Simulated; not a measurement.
Gaps and dielectric constants of crystals without defects

Calculated with a plane-wave PAW code (scalar-relativistic, PAW set soft_2), not measured. Relaxed cells. The gap on the k mesh can miss the band edges; the gap over the zone comes from a search for them. Dielectric tensors: diagonal (one value where isotropic), with the ions clamped and with them free. Semilocal functionals make gaps too small and dielectric constants too large; crystals with a static constant over 60 are left out as too near to an instability.

```json
{"crystal": "YPO4 (group 141)", "method": "PBEsol", "k mesh": "4×4×4", "gap on the mesh (eV)": "6.02", "gap over the zone (eV)": "5.96", "ε, ions clamped": "3.2 3.2 3.6", "ε, static": "8.7 8.7 9.9"}
{"crystal": "SiO2 (group 122)", "method": "PBEsol", "k mesh": "6×6×6", "gap on the mesh (eV)": "5.82", "gap over the zone (eV)": "5.82", "ε, ions clamped": "2.2", "ε, static": "3.9 3.9 4.1"}
{"crystal": "SrClF (group 129)", "method": "PBEsol", "k mesh": "6×6×4", "gap on the mesh (eV)": "5.73", "gap over the zone (eV)": "5.73", "ε, ions clamped": "3.0 3.0 2.9", "ε, static": "8.9 8.9 8.6"}
{"crystal": "HfSiO4 (group 141)", "method": "PBEsol", "k mesh": "4×4×4", "gap on the mesh (eV)": "5.39", "gap over the zone (eV)": "5.37", "ε, ions clamped": "3.9 3.9 4.2", "ε, static": "12.0 12.0 12.0"}
{"crystal": "CaCl2 (group 58)", "method": "PBEsol", "k mesh": "4×4×4", "gap on the mesh (eV)": "5.36", "gap over the zone (eV)": "5.36", "ε, ions clamped": "2.8 2.9 2.9", "ε, static": "7.2 8.0 6.1"}
{"crystal": "SrCl2 (group 225)", "method": "PBEsol", "k mesh": "4×4×4", "gap on the mesh (eV)": "5.25", "gap over the zone (eV)": "5.25", "ε, ions clamped": "3.0", "ε, static": "7.8"}
{"crystal": "YOF (group 166)", "method": "PBEsol", "k mesh": "6×6×6", "gap on the mesh (eV)": "4.96", "gap over the zone (eV)": "4.96", "ε, ions clamped": "3.6 3.6 3.3", "ε, static": "13.3 13.3 12.6"}
{"crystal": "YCl3 (group 12)", "method": "PBEsol", "k mesh": "4×4×4", "gap on the mesh (eV)": "4.86", "gap over the zone (eV)": "4.85", "ε, ions clamped": "2.9 2.9 2.5", "ε, static": "6.0 6.0 3.2"}
{"crystal": "Cs2LiYCl6 (group 225)", "method": "PBEsol", "k mesh": "4×4×4", "gap on the mesh (eV)": "4.84", "gap over the zone (eV)": "4.84", "ε, ions clamped": "3.1", "ε, static": "10.2"}
{"crystal": "ZrSiO4 (group 141)", "method": "PBEsol", "k mesh": "4×4×4", "gap on the mesh (eV)": "4.73", "gap over the zone (eV)": "4.70", "ε, ions clamped": "4.1 4.1 4.3", "ε, static": "13.0 13.0 12.2"}
```

Timing: 27 of the runs behind this needed 0.63 s to 2.6 min of wall time each (median 16 s), on 8 threads of various Arm Neoverse and Intel Xeon processors. For example: PBEsol cell relaxation (9 runs, 3 to 12 atoms), 0.89 to 43 s each; PBEsol phonon run (9 runs), 3.6 s to 2.6 min each. Launch command of the longest: `dft run input.yaml --threads 8 --pin off --max-ram 16384MiB --backend cpu --events-out ev --progress --plain --runs-dir out`. The times give a sense of scale, and aren't a controlled comparison. The hosts were shared, so the times are rough. The program was a development build.
